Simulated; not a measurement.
**Does BaSrO2 in R-3m form from BaO and SrO?**

Plane-wave DFT with scalar-relativistic PAW potentials, cutoff 420 eV, Γ-centred meshes chosen by cell and gap, Gaussian smearing with energies taken to zero width. Every cell was relaxed (cell and atoms) in a run of its own, within the symmetry of its start. Functional: PBE.

The ternary relaxed to R-3m, 4 atoms in the computed cell, a = 3.803 Å, c = 18.717 Å; sites (symmetry × multiplicity) Ba -3m × 3, Sr -3m × 3, O 3m × 6.

Total energies hold large constants for each element; a whole number of eV per atom of each element is taken off below, which cancels in a balanced reaction.

| compound | lowest structure computed | structures tried | V (Å³/atom) | gap on mesh (eV) | E (eV per formula unit, common shift removed) |
| --- | --- | --- | --- | --- | --- |
| BaSrO2 | R-3m | 2 | 19.53 | 2.75 | -10.0910 |
| BaO | Fm-3m | 3 | 21.65 | 2.10 | -4.5463 |
| SrO | Fm-3m | 7 | 17.52 | 3.33 | -5.6287 |

Balance the reaction and work out its energy at 0 K.

The balance is BaO + SrO → BaSrO2. ΔE = 0.084 eV per formula unit, 21 meV/atom, and the volume changes by -0.3 %. This form of the ternary lies above these binaries, so at 0 K it is at best metastable, by at least this much: a few tens of meV per atom are within reach of entropy at synthesis temperatures (k_BT is 86 meV at 1000 K), though mixing entropy favours a disordered solid solution, not this ordered cell. Against the elements it is bound by 2.60 eV/atom, 124 times the size of this reaction energy: the binaries together are bound more strongly still, and stability is decided by the small difference. A lower form of a binary that wasn't tried would raise the value, and a lower form of the ternary would lower it.

Spin-orbit coupling is left out, which matters for the bands of heavy elements. An odd mesh misses points on the zone edge, so a gap read on it can be too wide.

Time and hardware: 6 timed runs behind this took 2.9 to 39 s of wall time each (median 3.4 s), on 1 to 4 threads of Arm Neoverse N1 or Intel Xeon 6975P-C (Granite Rapids), where recorded. Some hosts were shared with other jobs. The program was a development build.
